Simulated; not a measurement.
The system is SrAs2Pd2.

```
Pd Sr As
1.0
    -2.19903    2.19903    5.15455
     2.19903   -2.19903    5.15455
     2.19903    2.19903   -5.15455
Pd Sr As
2 1 2
Direct
  0.25000 0.75000 0.50000
  0.75000 0.25000 0.50000
  0.00000 0.00000 0.00000
  0.37621 0.37621 0.00000
  0.62379 0.62379 0.00000
```

The cell is a database's computed one.

```yaml
Program: an electronic-structure code
Task: relaxation of cell and atoms
Functional: RPBE
Dispersion: D3(BJ)
Potentials_or_basis: built-in PAW
Cutoff: "420 eV (not typed: the program's choice for these potentials)"
k_mesh: 9 × 9 × 9
Occupations: fermi-dirac, width 0.05 eV
Spin: no spin polarisation
```

At the start: volume 19.94 Å³/atom.

Problem. How do energy, volume and symmetry change on relaxing?

Solution. It ends after 8 steps and the volume is 16.07 Å³/atom (-19.4 %); space group I4/mmm (No. 139, to 0.05 Å).

The path:
```tsv
step	energy change (eV)	largest force (eV/Å)	volume (Å³)
1	0.0000	0.0775	99.70
2	-1.4534	0.6049	86.17
3	-1.5863	0.6531	77.02
4	-1.6794	0.2327	80.77
5	-1.6825	0.0950	80.39
6	-1.6828	0.0238	80.30
7	-1.6828	0.0004	80.34
8	-1.6768	0.0013	80.34
```

Final structure:
```
Pd Sr As
1.0
    -2.01472    2.01472    4.94785
     2.01472   -2.01472    4.94785
     2.01472    2.01472   -4.94785
Pd Sr As
2 1 2
Direct
  0.25000 0.75000 0.50000
  0.75000 0.25000 0.50000
  0.00000 0.00000 0.00000
  0.38463 0.38463 0.00000
  0.61537 0.61537 0.00000
```

Caveat: the volume moved by over 15 %; the plane-wave basis is chosen anew once the cell has moved, so the energies of steps on either side of that aren't comparable; pairwise dispersion overbinds metals, which lowers pressure and volume; the PAW data sets come from PBE, with cores solved anew for the run's functional, which leaves a small shift of forces and pressure.

Run time: the RPBE+D3(BJ) cell relaxation behind this (5 atoms in its input) took 23 s (wall time) on 2 threads of AMD EPYC 9R45 (Zen 5), with a peak memory of 0.7 GiB. Launch command: `dft run input.yaml --threads 2 --pin off --max-ram 5632MiB --backend cpu --events-out ev --progress --plain --runs-dir out`. The host was shared with other jobs. The program was a development build.
